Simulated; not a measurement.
# HfO2: stiffness from a series of strains

```
CELL_PARAMETERS angstrom
0.00000 2.55750 2.55750
2.55750 0.00000 2.55750
2.55750 2.55750 0.00000
ATOMIC_POSITIONS crystal
Hf 0.00000 0.00000 0.00000
O 0.25000 0.25000 0.25000
O 0.75000 0.75000 0.75000
```

Atoms are numbered in the order listed.

The cell is COD entry 9009016, as deposited and not checked against the literature; nothing was relaxed.

No spin–orbit coupling, which matters for the heavy atoms here.

All numbers below come from an electronic-structure code, DFT, PBE, all-electron LAPW, scalar-relativistic.

Numerical set-up: a Γ-centred 9×9×9 k mesh, Fermi–Dirac smearing of 0.01 eV, basis error target 1 meV/atom, no spin polarisation.

The strain is applied along the Cartesian axes of the cell as listed (γ is the engineering shear, twice εxy = εyz = εzx). Fractional coordinates are held (clamped ions).

σ is the change of stress from the unstrained cell, whose pressure is -2.46 GPa (positive in compression); in σ tension is positive, so slopes are stress–strain coefficients at that pressure.

Only quantities that a quadratic follows smoothly over the whole series are listed; rougher ones are left out.

| γ | σxy (GPa) |
| --- | --- |
| -0.0300 | -2.93 |
| -0.0200 | -1.85 |
| 0.0000 | 0.00 |
| 0.0100 | 0.79 |
| 0.0200 | 1.49 |
| 0.0300 | 2.13 |

**Question.** Fit the series and read off the stiffness at zero strain.

**Answer.** Least-squares fits y = p0 + p1 x + p2 x² to the rows give σxy (GPa): p1 = 84.1, p2 = -440. So C44 (clamped ions) = 84 GPa.

**Question.** One run, at γ = -0.0100, is withheld. Predict its row.

**Answer.** The fits give -0.89; the run gave -0.87.

Cost: 7 timed runs behind this (inputs of 3 atoms) took 18 to 53 s of wall time each (median 39 s), on one thread of Arm Neoverse V1 or Intel Xeon Platinum 8488C (Sapphire Rapids), where recorded. Launch command of the longest: `dft run input.yaml --threads 1 --pin off --max-ram 4096MiB --backend cpu --events-out ev --progress --plain --runs-dir out`. Some hosts were shared with other jobs. The program was a development build.
